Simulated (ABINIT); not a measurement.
**HgS in ABINIT: convergence with tolvrs**

Input of the first run (tolvrs 0.01); the others differ in this setting and in those tied to it:

The input run.abi:

```
# Pseudopotentials
pp_dirpath "./"
pseudos "Hg.GGA_PBE-JTH.xml, S.GGA_PBE-JTH.xml"

# Structure
acell 3*1.0 Angstrom
rprim
     0.0000000000     2.9258500000     2.9258500000
     2.9258500000     0.0000000000     2.9258500000
     2.9258500000     2.9258500000     0.0000000000
ntypat 2
znucl 80 16
natom 2
typat 1 2
xred
     0.0000000000     0.0000000000     0.0000000000
     0.7500000000     0.7500000000     0.7500000000

# Plane-wave basis
ecut 24.0
pawecutdg 46.0

# k points
kptopt 1
ngkpt 8 8 8
nshiftk 1
shiftk 0.0 0.0 0.0

# Exchange and correlation
ixc -497498
usekden 1
pawxcdev 0

# Bands and occupations
nband 13
occopt 3
tsmear 0.00367493

# SCF cycle
nstep 100
tolvrs 0.01

# Output
iomode 3
prtwf 0
prtden 0
prteig 0
prtebands 0
enunit 1
```

Potentials or basis: JTH PAW PBE v2.0.

Launch:

```console
$ abinit run.abi > log 2>&1
```

Measurements of this composition are mostly on another form, of space group No. 152.

Hardware: 1 thread of Arm Neoverse V2, on a shared host.

Question: The values tried are 0.01, 0.001, 0.0001, 1e-05, 1e-06, 1e-08, 1e-10, 1e-13, loosest first. From which on does the pressure stay within 0.1 GPa of the tightest run that finished?

Answer: From 1e-05 on.

| tolvrs | energy less the tightest run, at zero smearing (meV/atom) | pressure (GPa) | SCF cycles | CPU time (s) | peak memory (GiB) |
| --- | --- | --- | --- | --- | --- |
| 0.01 | 0.24 | 3.65 | 11 | 86 | 0.16 |
| 0.001 | 0.06 | 2.69 | 12 | 91 | 0.16 |
| 0.0001 | 0.06 | 2.69 | 12 | 94 | 0.16 |
| 1e-05 | 0.00 | 2.79 | 17 | 120 | 0.16 |
| 1e-06 | 0.00 | 2.82 | 18 | 130 | 0.16 |
| 1e-08 | 0.00 | 2.82 | 25 | 180 | 0.16 |
| 1e-10 | 0.00 | 2.83 | 30 | 200 | 0.16 |
| 1e-13 | 0.00 | 2.83 | 37 | 250 | 0.16 |

Against the tightest run, the energy stays within 1 meV/atom from 0.01 on. The tightest run that finished is the yardstick and may itself not be fully converged.

Caveat, for the tightest run too: the PAW data sets were made with another functional, which shifts forces and pressure a little. Spin-orbit coupling is left out, which matters for the levels of Hg.
